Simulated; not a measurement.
# TiRh (P4/mmm): further runs

Runs on TiRh. Level: r2SCAN. Tasks: single point, equation of state.

Everything below comes from runs of the program. Logs are shortened: lines on timing, memory, paths and dates and some standing lists are left out, and cuts for length are marked.

## (1) The crystal as given

The structure is tetragonal, space group P4/mmm (No. 123). The conventional cell has a = 2.988 Å, b = 2.988 Å, c = 3.350 Å, α = 90.00°, β = 90.00°, γ = 90.00°. Rh (site symmetry 4/mmm) has 8 Ti at 2.70 Å and 4 Rh at 2.99 Å as nearest neighbours. Ti (site symmetry 4/mmm) has 8 Rh at 2.70 Å and 4 Ti at 2.99 Å as nearest neighbours.

## (2) Single point, r2SCAN, 14.06 Å³/atom (volume scaled by 0.94)

input.yaml

```yaml
crystal:
  lattice:
    - [2.9270032928, 0.0, 0.0]
    - [0.0, 2.9270032928, 0.0]
    - [0.0, 0.0, 3.2816134642]
  atoms:
    - { symbol: Rh, position: [0.0, 0.0, 0.0] }
    - { symbol: Ti, position: [0.5, 0.5, 0.5] }
hamiltonian:
  xc: r2scan
  pseudopotentials: { kind: paw }
kpoints:
  mp_grid: { grid: [9, 9, 8] }
scf:
  occupations: { method: fermi_dirac, width: 0.05 }
output:
  forces: true
  stress: true
  eigenvalues: true
```

Potentials or basis: built-in PAW.

The run is started by

```bash
> dft run input.yaml --threads 2 --pin off --max-ram 5632MiB --backend cpu --events-out ev --progress --plain --runs-dir out
```

What it wrote:

```text
Warning: RAYON_NUM_THREADS=2 ignored (pool sized by the plan → 2); use --threads N
Engine: dft, x86_64-unknown-linux-gnu
Pseudopotentials: kind: paw
Pseudopotential: Rh, paw, valence charge 17, recommended cutoff 500 eV (meta_gga), Rh.paw
Pseudopotential: Ti, paw, valence charge 12, recommended cutoff 500 eV (meta_gga), Ti.paw
Functional definition: r2SCAN
  parameter k0 = 0.174
  parameter k1 = 0.065
  parameter a1 = 4.9479
  exchange = r2scan_x(k0 = k0, k1 = k1, a1 = a1)
  correlation = r2scan_c
Crystal: 2 atoms, lattice volume = 28.115 Å³
Basis set: ecut = 500 eV, 707 PW (Γ), exchange–correlation on 96×96×96 points (64 copies of the dense FFT grid, shifted against one another)
Bands: 19, of which v1, the nominal top of the filled ones, is band 15 counted from 1 (14 counted from 0)
Symmetry: 16 space group operations
Space group: P4/mmm (ITA 123), of the structure as read, at distance tolerance 3.0e-5 Å
k-points: 75 of 648
Non-local potential: Rh, projectors of the file, l = 0: 3, l = 1: 2, l = 2: 2, l = 3: 1
Non-local potential: Ti, projectors of the file, l = 0: 3, l = 1: 2, l = 2: 3, l = 3: 1
PAW form: soft (Blöchl's): semilocal exchange-correlation on the pseudo side does not see the compensation charge
PAW frozen core: Rh, regenerated for the run's functional (the file was generated under x = pbe(κ = 0.804, μ = 0.2195149727645171), c = pbe(β = 0.06672455060314922))
PAW frozen core: Ti, regenerated for the run's functional (the file was generated under x = pbe(κ = 0.804, μ = 0.2195149727645171), c = pbe(β = 0.06672455060314922))
PAW one-centre angular grid: Rh, 590 points (default); XC on 160 Gauss nodes
PAW one-centre angular grid: Ti, 590 points (default); XC on 160 Gauss nodes
Initial density: superposition of atomic densities (neutral atoms: chi_scale 0, normalization atom), corrected by the library's trained network
Initial wavefunctions: pseudopotential atomic-orbital guess
Functional: x = r2scan, c = r2scan; τ floored in thin density (d = 2e-4 eV/Å³)
SCF iter   1: F=—  HF=-8921.203839 eV  |F-HF|=—  |Δ(HF+E_count)|=         —  Δρ=2.66e-2  dr2=3.12e-1  dr2_τ=3.03e-2  ethr=1.77e-3  ⟨swp⟩=4.6  Hψ=5693  notcnv=0
preconditioner: auto → none  [metal: Δε(μ)=0.010 eV  Ē_g=5.493 eV  σ=0.050 eV  W_gap=0.05  n_scr=6 (ndim 8)  ℏωp=25.3 eV  f_vac=0.000  D(μ)=1.91/eV (n_scr^D=18)  sad-step TF]
SCF iter   2: F=—  HF=-8921.207189 eV  |F-HF|=—  |Δ(HF+E_count)|=   3.35e-3  Δρ=1.67e-2  dr2=7.94e-2  dr2_τ=1.97e-2  ethr=1.08e-3  ⟨swp⟩=2.0  Hψ=2314  notcnv=0
SCF iter   3: F=—  HF=-8921.203088 eV  |F-HF|=—  |Δ(HF+E_count)|=   4.10e-3  Δρ=3.63e-3  dr2=2.98e-3  dr2_τ=2.08e-4  ethr=2.74e-4  ⟨swp⟩=2.5  Hψ=2146  notcnv=0
SCF iter   4: F=—  HF=-8921.203793 eV  |F-HF|=—  |Δ(HF+E_count)|=   7.05e-4  Δρ=3.31e-3  dr2=2.92e-3  dr2_τ=3.11e-4  ethr=1.03e-5  ⟨swp⟩=2.2  Hψ=1925  notcnv=0
SCF iter   5: F=—  HF=-8921.203821 eV  |F-HF|=—  |Δ(HF+E_count)|=   2.81e-5  Δρ=4.82e-4  dr2=1.69e-5  dr2_τ=3.36e-6  ethr=1.01e-5  ⟨swp⟩=2.4  Hψ=1999  notcnv=0
SCF iter   6: F=—  HF=-8921.203839 eV  |F-HF|=—  |Δ(HF+E_count)|=   1.78e-5  Δρ=6.74e-5  dr2=4.55e-7  dr2_τ=5.62e-8  ethr=5.82e-8  ⟨swp⟩=2.9  Hψ=2635  notcnv=0
SCF iter   7: F=-8921.203839 eV  HF=-8921.203839 eV  |F-HF|=1.81e-8  |Δ(HF+E_count)|=   3.68e-7  Δρ=1.54e-5  dr2=2.02e-8  dr2_τ=2.08e-9  ethr=3.45e-10  ⟨swp⟩=5.2  Hψ=6279  notcnv=0
SCF 1 converged in 7 iterations: F = -8921.203839 eV  dr2 = 2.02e-8
SCF converged after 7 iterations
Free energy (F): -8921.203839 eV
Harris-Foulkes:  -8921.203839 eV  (|F-HF|=1.81e-8)
Internal energy: -8921.185663 eV  (E = F + TS)
E sigma→0 (E₀):  -8921.194751 eV
Entropy (-TS):   -0.018176 eV (-9.088 meV/atom)
Fermi energy:    19.887948 eV
--- Per-component energies (eV) ---
  E_band       = -252.607952
  E_kinetic    = 849.952944
  E_local      = -2363.574325  (includes V_loc(G=0)·N_el)
  E_nonlocal   = 361.209160
  E_hartree    = 887.161318
  E_xc         = -312.049791
  E_vxc        = -450.867360  (∫ρ·V_xc dr)
  E_paw        = -4660.749071  (= ΣΔE_a)
  E_vpaw       = -454.561473  (= ΣTr[D̂ρ^β])
  E_aug_tail   = 0.000659  (compensation charges beyond the density's cutoff)
  E_vtau       = 30.910504  (kinetic-family band-sum trace: ∫τ·v_τ [+ j·A + Jᵃ·Aᵃ] dr)
  E_ewald      = -3682.513140
  E_core_change = -0.623417  (= ΣΔE_core)
  E_smearing   = -0.018176  (= −TS)
  E_closure    = -0.000000  (closes the sum)
  Σ components = -8921.203839   (vs F -8921.203839, Δ=0.00e0)
--- Forces (eV/Å), atoms counted from 1 ---
  atom   1  Rh     0.00000000     0.00000000     0.00000000
  atom   2  Ti     0.00000000     0.00000000     0.00000000
  max |Σ_I F_I| component: 4.46e-29 eV/Å
--- Stress (GPa, compression-positive) ---
        9.508857       0.000000       0.000000
        0.000000       9.508857       0.000000
        0.000000       0.000000      12.695347
  P = ⅓ Tr σ = 10.5710 GPa (105.710 kbar)
--- Band table (eV; the first three rows and the last of 75) ---
  k-point 0: bands = ["-61.4615", "-39.9645", "-28.5317", "-28.4949", "-28.4949", "-15.0919", "-14.9770", "-14.9770", "11.7323", "13.9379", "14.1001", "17.0889", "17.0889", "17.8313", "20.2763", "21.3139", "22.7285", "22.8160", "22.8160"]
  k-point 1: bands = ["-61.4610", "-39.9640", "-28.5371", "-28.4939", "-28.4939", "-15.1145", "-14.9778", "-14.9778", "12.0195", "14.1175", "14.2176", "17.1057", "17.1057", "17.8877", "20.0369", "21.2653", "22.4438", "22.4438", "22.6329"]
  k-point 2: bands = ["-61.4599", "-39.9628", "-28.5502", "-28.4915", "-28.4915", "-15.1687", "-14.9799", "-14.9799", "12.8059", "14.5397", "14.5992", "17.1579", "17.1579", "18.0329", "19.4320", "20.9972", "21.6722", "21.6722", "22.3943"]
  k-point 74: bands = ["-61.4304", "-39.8794", "-28.6481", "-28.6474", "-28.5448", "-15.2881", "-15.2865", "-15.1630", "15.0393", "15.4263", "15.5007", "17.6669", "17.8515", "17.9618", "18.7569", "19.6998", "22.4335", "22.9348", "28.4082"]
```

Run time: 10 s. Hardware: 2 threads of Intel Xeon at 2.50GHz (Skylake/Cascade Lake), shared host; peak memory 0.43 GiB.

What came out:

* Free energy: -8921.2038 eV
* Pressure: 10.6 GPa
* Band gap on the k mesh: none (metal or under the smearing width)

Caveat: the PAW data sets come from PBE, with cores solved anew for the run's functional, which leaves a small shift of forces and pressure.

## (3) Single point, r2SCAN, 14.36 Å³/atom (volume scaled by 0.96)

Changes to input.yaml since step 2:

```diff
@@ -2,5 +2,5 @@
   lattice:
-    - [2.9270032928, 0.0, 0.0]
-    - [0.0, 2.9270032928, 0.0]
-    - [0.0, 0.0, 3.2816134642]
+    - [2.9476166712, 0.0, 0.0]
+    - [0.0, 2.9476166712, 0.0]
+    - [0.0, 0.0, 3.3047241796]
   atoms:
```

Potentials or basis: built-in PAW.

The run is started by

```bash
> dft run input.yaml --threads 2 --pin off --max-ram 5632MiB --backend cpu --events-out ev --progress --plain --runs-dir out
```

Run time: 8.8 s. Hardware: 2 threads of Intel Xeon at 2.50GHz (Skylake/Cascade Lake), shared host; peak memory 0.44 GiB.

Results (log left out):

* Free energy: -8921.2338 eV
* Pressure: 5.5 GPa
* Band gap on the k mesh: none (metal or under the smearing width)

Caveat: the PAW data sets come from PBE, with cores solved anew for the run's functional, which leaves a small shift of forces and pressure.

## (4) Single point, r2SCAN, 14.66 Å³/atom (volume scaled by 0.98)

Changes to input.yaml since step 3:

```diff
@@ -2,5 +2,5 @@
   lattice:
-    - [2.9476166712, 0.0, 0.0]
-    - [0.0, 2.9476166712, 0.0]
-    - [0.0, 0.0, 3.3047241796]
+    - [2.9679457045, 0.0, 0.0]
+    - [0.0, 2.9679457045, 0.0]
+    - [0.0, 0.0, 3.3275161011]
   atoms:
@@ -19 +19,5 @@
   eigenvalues: true
+  write_density: true
+  write_potential: true
+  elf: true
+  volumetric_format: npy
```

The run is started by

```bash
> dft run input.yaml --threads 2 --pin off --max-ram 5632MiB --backend cpu --events-out ev --progress --plain --runs-dir out
```

Wall time 13 s (2 threads of Intel Xeon at 2.50GHz (Skylake/Cascade Lake), shared host); peak memory 0.44 GiB.

It converged, with:

* Free energy: -8921.2458 eV
* Pressure: 1.0 GPa
* Band gap on the k mesh: none (metal or under the smearing width)

Caveat: the PAW data sets come from PBE, with cores solved anew for the run's functional, which leaves a small shift of forces and pressure.

## (5) Single point, r2SCAN, 14.95 Å³/atom

input.yaml

```yaml
crystal:
  lattice:
    - [2.988, 0.0, 0.0]
    - [0.0, 2.988, 0.0]
    - [0.0, 0.0, 3.35]
  atoms:
    - { symbol: Rh, position: [0.0, 0.0, 0.0] }
    - { symbol: Ti, position: [0.5, 0.5, 0.5] }
hamiltonian:
  xc: r2scan
  pseudopotentials: { kind: paw }
kpoints:
  mp_grid: { grid: [9, 9, 8] }
scf:
  occupations: { method: fermi_dirac, width: 0.05 }
output:
  forces: true
  stress: true
  eigenvalues: true
```

The run is started by

```bash
> dft run input.yaml --threads 2 --pin off --max-ram 5632MiB --backend cpu --events-out ev --progress --plain --runs-dir out
```

It took 11 s on 2 threads of Intel Xeon at 2.50GHz (Skylake/Cascade Lake), shared host; peak memory 0.44 GiB.

It converged, with:

* Free energy: -8921.2419 eV
* Pressure: -3.0 GPa
* Band gap on the k mesh: none (metal or under the smearing width)

Caveat: the PAW data sets come from PBE, with cores solved anew for the run's functional, which leaves a small shift of forces and pressure.

## (6) Single point, r2SCAN, 15.25 Å³/atom (volume scaled by 1.02)

Changes to input.yaml since step 5:

```diff
@@ -2,5 +2,5 @@
   lattice:
-    - [2.988, 0.0, 0.0]
-    - [0.0, 2.988, 0.0]
-    - [0.0, 0.0, 3.35]
+    - [3.0077886562, 0.0, 0.0]
+    - [0.0, 3.0077886562, 0.0]
+    - [0.0, 0.0, 3.372186077]
   atoms:
```

Potentials or basis: built-in PAW.

The run is started by

```bash
> dft run input.yaml --threads 2 --pin off --max-ram 5632MiB --backend cpu --events-out ev --progress --plain --runs-dir out
```

It took 12 s on 2 threads of Intel Xeon at 2.50GHz (Skylake/Cascade Lake), shared host; peak memory 0.44 GiB.

It converged, with:

| Item | Value |
| --- | --- |
| Free energy | -8921.2237 eV |
| Pressure | -6.7 GPa |
| Band gap on the k mesh | none (metal or under the smearing width) |

Caveat: the PAW data sets come from PBE, with cores solved anew for the run's functional, which leaves a small shift of forces and pressure.

## (7) Single point, r2SCAN, 15.55 Å³/atom (volume scaled by 1.04)

Changes to input.yaml since step 6:

```diff
@@ -2,5 +2,5 @@
   lattice:
-    - [3.0077886562, 0.0, 0.0]
-    - [0.0, 3.0077886562, 0.0]
-    - [0.0, 0.0, 3.372186077]
+    - [3.0273202986, 0.0, 0.0]
+    - [0.0, 3.0273202986, 0.0]
+    - [0.0, 0.0, 3.3940840028]
   atoms:
```

The run is started by

```bash
> dft run input.yaml --threads 2 --pin off --max-ram 5632MiB --backend cpu --events-out ev --progress --plain --runs-dir out
```

It took 9.7 s on 2 threads of Intel Xeon at 2.50GHz (Skylake/Cascade Lake), shared host; peak memory 0.44 GiB.

The run converged. Its results:

```
Free energy            : -8921.1926 eV
Pressure               : -9.9 GPa
Band gap on the k mesh : none (metal or under the smearing width)
```

Caveat: the PAW data sets come from PBE, with cores solved anew for the run's functional, which leaves a small shift of forces and pressure.

## (8) Single point, r2SCAN, 15.85 Å³/atom (volume scaled by 1.06)

Changes to input.yaml since step 7:

```diff
@@ -2,5 +2,5 @@
   lattice:
-    - [3.0273202986, 0.0, 0.0]
-    - [0.0, 3.0273202986, 0.0]
-    - [0.0, 0.0, 3.3940840028]
+    - [3.0466031134, 0.0, 0.0]
+    - [0.0, 3.0466031134, 0.0]
+    - [0.0, 0.0, 3.4157029551]
   atoms:
```

The run is started by

```bash
> dft run input.yaml --threads 2 --pin off --max-ram 5632MiB --backend cpu --events-out ev --progress --plain --runs-dir out
```

Wall time 8.8 s (2 threads of Intel Xeon at 2.50GHz (Skylake/Cascade Lake), shared host); peak memory 0.44 GiB.

It converged, with:

```yaml
Free_energy: -8921.1500 eV
Pressure: -12.8 GPa
Band_gap_on_the_k_mesh: none (metal or under the smearing width)
```

Caveat: the PAW data sets come from PBE, with cores solved anew for the run's functional, which leaves a small shift of forces and pressure.

## (9) Equation of state, r2SCAN

Potentials or basis: built-in PAW.

This step only gathers the single runs of the series.

What came out:

* Equilibrium volume: 14.73 Å³/atom
* Bulk modulus at fixed shape and positions: 205 GPa
* Pressure derivative of the bulk modulus: 4.4

Energy against volume, from the lowest point:
```csv
volume (Å³/atom),energy (meV/atom)
14.057,21.00
14.356,6.04
14.656,0.00
14.955,1.95
15.254,11.06
15.553,26.61
15.852,47.91
```

Caveat: the cell was scaled at fixed shape and fractional positions, which overstates the stiffness of a crystal with free parameters, most of all of layers and chains; the PAW data sets were made with another functional, which shifts forces and pressure a little.
